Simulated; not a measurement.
Crystal: SiO2 (Cristobalite).

```xyz
12
Lattice="4.9820 0.0000 0.0000 0.0000 4.9820 0.0000 0.0000 0.0000 6.9630" Properties=species:S:1:pos:R:3 pbc="T T T"
Si    3.9805    1.0015    5.2222
Si    3.4925    3.4925    3.4815
Si    1.0015    3.9805    1.7408
Si    1.4895    1.4895    0.0000
O     0.5155    1.1951    5.7227
O     1.2959    3.0065    0.5004
O     4.4665    3.7869    2.2412
O     3.6861    1.9755    3.9819
O     3.0065    1.2959    6.4626
O     3.7869    4.4665    4.7218
O     1.9755    3.6861    2.9811
O     1.1951    0.5155    1.2403
```

| Item | Value |
| --- | --- |
| Program | unnamed code |
| Task | relaxation of cell and atoms |
| Functional | RPBE |
| Dispersion | D3(BJ) |
| Potentials or basis | built-in PAW |
| Cutoff | 420 eV (not typed: the program's choice for these potentials) |
| k mesh | 6 × 6 × 4 |
| Occupations | fermi-dirac, width 0.05 eV |
| Spin | no spin polarisation |

At the start: volume 14.40 Å³/atom.

How do energy, volume and symmetry change on relaxing?

It ends after 13 steps and the volume is 12.48 Å³/atom (-13.3 %); space group P4_12_12 (No. 92, to 0.05 Å).

The path:
```
step  energy change (eV)  largest force (eV/Å)  volume (Å³)
   1              0.0000                0.5244       172.82
   2             -0.0597                0.4042       173.47
   3             -0.1594                0.2232       171.96
   4             -0.2197                0.2824       168.01
   5             -0.3509                0.0310       156.74
   6             -0.3617                0.0503       154.79
   7             -0.3697                0.0080       152.96
   8             -0.3700                0.0003       152.90
   9             -0.3403                0.0005       152.90
  10             -0.3538                0.0097       149.75
  11             -0.3443                0.0097       149.75
  12             -0.3442                0.0018       149.79
  13             -0.3443                0.0018       149.79
```

Final structure:
```cif
data_structure
_symmetry_space_group_name_H-M 'P 1'
_symmetry_Int_Tables_number 1
_cell_length_a 4.7931
_cell_length_b 4.7931
_cell_length_c 6.5201
_cell_angle_alpha 90.000
_cell_angle_beta 90.000
_cell_angle_gamma 90.000
_cell_volume 149.79
loop_
_atom_site_label
_atom_site_type_symbol
_atom_site_fract_x
_atom_site_fract_y
_atom_site_fract_z
_atom_site_occupancy
Si1 Si 0.82332 0.17668 0.75000 1
Si2 Si 0.67668 0.67668 0.50000 1
Si3 Si 0.17668 0.82332 0.25000 1
Si4 Si 0.32332 0.32332 0.00000 1
O1 O 0.15373 0.22772 0.79520 1
O2 O 0.27228 0.65373 0.04520 1
O3 O 0.84627 0.77228 0.29520 1
O4 O 0.72772 0.34627 0.54520 1
O5 O 0.65373 0.27228 0.95480 1
O6 O 0.77228 0.84627 0.70480 1
O7 O 0.34627 0.72772 0.45480 1
O8 O 0.22772 0.15373 0.20480 1
```

Caveat: the plane-wave basis is chosen anew once the cell has moved, so the energies of steps on either side of that aren't comparable; the pressure holds a Pulay correction of +0.5 GPa for the finite cutoff; the volume moved by -13 % from the deposited cell, more than functionals usually miss; the PAW data sets come from PBE, with cores solved anew for the run's functional, which leaves a small shift of forces and pressure.

Run time: the RPBE+D3(BJ) cell relaxation behind this (12 atoms in its input) took 72 s of wall time on 4 threads of Arm Neoverse V2, with a peak memory of 0.54 GiB. The command was `dft run input.yaml --threads 4 --pin off --max-ram 11264MiB --backend cpu --events-out ev --progress --plain --runs-dir out`. The host was shared, so the time is rough. The program was a development build.
